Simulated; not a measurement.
Input of a run:

The input input.yaml:

```yaml
crystal:
  lattice:
    - [4.61507137, 0.0, 0.0]
    - [0.0, 2.9551944, 0.0]
    - [0.0, 0.0, 4.947513]
  atoms:
    - { symbol: Au, position: [0.75, 0.5, 0.67588952] }
    - { symbol: Au, position: [0.25, 0.5, 0.32411048] }
    - { symbol: Ti, position: [0.75, 0.0, 0.17980949] }
    - { symbol: Ti, position: [0.25, 0.0, 0.82019051] }
hamiltonian:
  xc: lda
  pseudopotentials: { kind: paw }
kpoints:
  mp_grid: { grid: [6, 9, 6] }
scf:
  occupations: { method: fermi_dirac, width: 0.05 }
output:
  forces: true
  stress: true
relax:
  f_tol: 0.01
  max_steps: 40
  cell: { stress_tol: 0.05 }
```

Potentials or basis: built-in PAW.

Command:

```sh
$ dft run input.yaml --threads 2 --pin off --max-ram 5632MiB --backend cpu --events-out ev --progress --plain --runs-dir out
```

(1) What does it give for the relaxed volume?

(2) Estimate the space group after relaxing (to 0.05 Å).

(3) What does it give for the relaxed cell?

Results:

(1) 15.77 Å³/atom.

(2) Pmma (No. 51).

(3) a = 4.574 Å, b = 2.821 Å, c = 4.887 Å, α = 90.00°, β = 90.00°, γ = 90.00°.

Caveat: the PAW data sets come from PBE, with cores solved anew for the run's functional, which leaves a small shift of forces and pressure.

The LDA cell relaxation behind this (4 atoms in its input) took 28 s on 2 threads of Intel Xeon Platinum 8259CL (Skylake/Cascade Lake), with a peak memory of 0.51 GiB. The host was shared, so the time is rough. The program was a development build.
